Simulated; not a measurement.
**Sr5P3BrO12: a single-point run**

Wanted: field gradients for Sr5P3BrO12.

Computed with an electronic-structure code (DFT, PBE, plane-wave PAW, default files, scalar-relativistic, unless a step's input says otherwise).

### Step 1. The structure to begin with

The structure is hexagonal, space group P6_3/m (No. 176). The conventional cell has a = 10.123 Å, b = 10.123 Å, c = 7.263 Å, α = 90.00°, β = 90.00°, γ = 120.00°. Sr (site symmetry m) is surrounded by 6 O at 2.44 to 3.03 Å and 2 Br at 3.20 Å. Around Sr (site symmetry 3) lie 9 O at 2.61 to 2.91 Å. Around P (site symmetry m) lie 4 O at 1.56 to 1.57 Å. Around Br (site symmetry -3) lie 6 Sr at 3.20 Å. Around O (site symmetry 1) lie 1 P at 1.56 Å. O (site symmetry m) has 1 P at 1.57 Å as nearest neighbours. O (site symmetry m) has 1 P at 1.56 Å as nearest neighbours.

Structure file:

```
Sr P Br O
1.0
    10.12349    0.00000    0.00000
    -5.06175    8.76720    0.00000
     0.00000    0.00000    7.26310
Sr P Br O
10 6 2 24
Direct
  0.73858 0.74129 0.25000
  0.99729 0.73858 0.75000
  0.74129 0.00271 0.75000
  0.25871 0.99729 0.25000
  0.00271 0.26142 0.25000
  0.26142 0.25871 0.75000
  0.66667 0.33333 0.99863
  0.33333 0.66667 0.49863
  0.33333 0.66667 0.00137
  0.66667 0.33333 0.50137
  0.37284 0.96470 0.75000
  0.40815 0.37284 0.25000
  0.62716 0.03530 0.25000
  0.59185 0.62716 0.75000
  0.03530 0.40815 0.75000
  0.96470 0.59185 0.25000
  0.00000 0.00000 0.00000
  0.00000 0.00000 0.50000
  0.26915 0.91148 0.92380
  0.35767 0.26915 0.42379
  0.91148 0.64233 0.42379
  0.08852 0.35767 0.92380
  0.64233 0.73085 0.92380
  0.73085 0.08852 0.42379
  0.73085 0.08852 0.07620
  0.64233 0.73085 0.57620
  0.08852 0.35767 0.57620
  0.91148 0.64233 0.07620
  0.35767 0.26915 0.07620
  0.26915 0.91148 0.57620
  0.53611 0.12305 0.25000
  0.41305 0.53611 0.75000
  0.12305 0.58695 0.75000
  0.87694 0.41305 0.25000
  0.58695 0.46389 0.25000
  0.46389 0.87694 0.75000
  0.48326 0.14068 0.75000
  0.34258 0.48326 0.25000
  0.14068 0.65742 0.25000
  0.85932 0.34258 0.75000
  0.65742 0.51674 0.75000
  0.51674 0.85932 0.25000
```

### Step 2. The run

input.yaml

```yaml
crystal:
  lattice:
    - [10.12349021, 0.0, 0.0]
    - [-5.061745105, 8.7671996968, 0.0]
    - [0.0, 0.0, 7.263103]
  atoms:
    - { symbol: Sr, position: [0.738577, 0.741288, 0.25] }
    - { symbol: Sr, position: [0.997289, 0.738577, 0.75] }
    - { symbol: Sr, position: [0.741288, 0.002711, 0.75] }
    - { symbol: Sr, position: [0.258712, 0.997289, 0.25] }
    - { symbol: Sr, position: [0.002711, 0.261423, 0.25] }
    - { symbol: Sr, position: [0.261423, 0.258712, 0.75] }
    - { symbol: Sr, position: [0.6666666667, 0.3333333333, 0.99863] }
    - { symbol: Sr, position: [0.3333333333, 0.6666666667, 0.49863] }
    - { symbol: Sr, position: [0.3333333333, 0.6666666667, 0.00137] }
    - { symbol: Sr, position: [0.6666666667, 0.3333333333, 0.50137] }
    - { symbol: P, position: [0.372843, 0.964696, 0.75] }
    - { symbol: P, position: [0.408147, 0.372843, 0.25] }
    - { symbol: P, position: [0.627157, 0.035304, 0.25] }
    - { symbol: P, position: [0.591853, 0.627157, 0.75] }
    - { symbol: P, position: [0.035304, 0.408147, 0.75] }
    - { symbol: P, position: [0.964696, 0.591853, 0.25] }
    - { symbol: Br, position: [0.0, 0.0, 0.0] }
    - { symbol: Br, position: [0.0, 0.0, 0.5] }
    - { symbol: O, position: [0.269149, 0.911477, 0.923795] }
    - { symbol: O, position: [0.357672, 0.269149, 0.423795] }
    - { symbol: O, position: [0.911477, 0.642328, 0.423795] }
    - { symbol: O, position: [0.088523, 0.357672, 0.923795] }
    - { symbol: O, position: [0.642328, 0.730851, 0.923795] }
    - { symbol: O, position: [0.730851, 0.088523, 0.423795] }
    - { symbol: O, position: [0.730851, 0.088523, 0.076205] }
    - { symbol: O, position: [0.642328, 0.730851, 0.576205] }
    - { symbol: O, position: [0.088523, 0.357672, 0.576205] }
    - { symbol: O, position: [0.911477, 0.642328, 0.076205] }
    - { symbol: O, position: [0.357672, 0.269149, 0.076205] }
    - { symbol: O, position: [0.269149, 0.911477, 0.576205] }
    - { symbol: O, position: [0.536107, 0.123055, 0.25] }
    - { symbol: O, position: [0.413052, 0.536107, 0.75] }
    - { symbol: O, position: [0.123055, 0.586948, 0.75] }
    - { symbol: O, position: [0.876945, 0.413052, 0.25] }
    - { symbol: O, position: [0.586948, 0.463893, 0.25] }
    - { symbol: O, position: [0.463893, 0.876945, 0.75] }
    - { symbol: O, position: [0.483261, 0.140681, 0.75] }
    - { symbol: O, position: [0.34258, 0.483261, 0.25] }
    - { symbol: O, position: [0.140681, 0.65742, 0.25] }
    - { symbol: O, position: [0.859319, 0.34258, 0.75] }
    - { symbol: O, position: [0.65742, 0.516739, 0.75] }
    - { symbol: O, position: [0.516739, 0.859319, 0.25] }
kpoints:
  mp_grid: { grid: [3, 3, 3] }
scf:
  occupations: { method: fermi_dirac, width: 0.02 }
  max_iter: 100
hamiltonian:
  xc: pbe
  pseudopotentials: { kind: paw }
output:
  forces: true
  stress: true
  populations: true
  efg:
    quadrupole_moments_barn: { Sr: 0.305, Br: 0.2579, O: -0.02558 }
    contact_densities: true
basis:
  ecutrho_ratio: 1
```

Started as:

```
$ dft run input.yaml --threads 1 --pin off --max-ram 3072MiB --backend cpu --events-out ev --progress --plain --runs-dir out
```

Q: Will this input give a usable result? If not, why, and what should change?

The program finished normally, with warnings (cutoff below recommended, gradients without spin orbit). Its log warns: «basis.ecutrho_ratio = 1 (ecutrho = 420 eV) is below the records' recommended 1680 eV»

The suspect setting: basis.ecutrho_ratio is 1. The grid or cutoff for the density and potential is too coarse for the wavefunction basis: a density holds Fourier components up to twice the waves' wavevector.

Run again and compare: delete basis.ecutrho_ratio (the default then holds).

Of two timed runs behind this (inputs of 42 atoms), the shorter needed 54 s of wall time and the longer 70 s, on one thread (processor not recorded). The program was a development build.
